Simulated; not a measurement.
Write a Python script for the program's Python interface that makes a comparison of functionals at one structure of LaSe, space group Pm-3m. Settings (first run): BLYP, PAW, the default cutoff (420 eV here), 8×8×8 k-points, Gaussian smearing of 0.1 eV. The script varies functional: blyp, pbesol, lda.

`lase.cif`
```cif
data_LaSe
_cell_length_a 3.713578
_cell_length_b 3.713578
_cell_length_c 3.713578
_cell_angle_alpha 90.00000
_cell_angle_beta 90.00000
_cell_angle_gamma 90.00000
_symmetry_space_group_name_H-M 'P 1'
_symmetry_Int_Tables_number 1
loop_
_symmetry_equiv_pos_as_xyz
'x, y, z'
loop_
_atom_site_label
_atom_site_type_symbol
_atom_site_fract_x
_atom_site_fract_y
_atom_site_fract_z
La1 La    0.000000    0.000000    0.000000
Se2 Se    0.500000    0.500000    0.500000
```

Script `lase.py`:
```python
# -*- coding: utf-8 -*-
"""One structure of LaSe under several functionals."""

import dft as az
from ase.io import read
import pandas as pd

atoms = read("lase.cif")
system = az.Crystal.from_ase(atoms)

base = (
    system.calculation()
    .pseudopotentials("paw")
    .kpoints(8, 8, 8)
    .occupations("Gaussian", width=0.1)
    .stress()
)

rows = []
for value in ["blyp", "pbesol", "lda"]:
    summary = base.functional(value).run().report
    rows.append((value, summary["free_energy_ev"] / len(summary["lattice"]["sites"]), summary["n_iterations"], sum(summary["stress_gpa"][i][i] for i in range(3)) / 3, summary["n_kpoints"]))

table = pd.DataFrame(rows, columns=["functional", "F/atom (eV)", "iterations", "P (GPa)", "k-points"])
print(table.round(5).to_string(index=False))
```

```console
$ python lase.py
DeckWarning: basis.ecutwfc = 420 eV, auto-derived from the records' recommended cutoffs: set by La (normal level)
functional  F/atom (eV)  iterations  P (GPa)  k-points
      blyp  -5876.25231           7  4.77451        35
    pbesol  -5794.55585           6 -3.58894        35
       lda  -5731.53176           7 -5.33544        35
```
(Warnings from the package without file and line.)

From lowest to highest: LDA (-5.3 GPa), PBEsol (-3.6 GPa) and BLYP (4.8 GPa). At a fixed cell a lower pressure usually means a smaller equilibrium volume, so LDA prefers the smallest cell and BLYP the largest.

Reading the output:
- BLYP can be off by several per cent in the lattices of metals, and by several GPa in the pressure at a fixed cell.
- For a metal this k-point mesh is coarse: on a finer one energies can move by several to tens of meV an atom and pressures by half a GPa or more, differences at one mesh by less.
- Pressure is positive in compression.
- The structure comes from a database of computed cells and needn't be a stable or known phase.
- Total energies of different functionals can't be compared; pressures, moments and gaps at this one structure can.
- It ran for 2.4 s on 1 thread of AMD EPYC 9R45 96-Core Processor (Zen 5), on a shared host, peak memory 0.52 GiB.
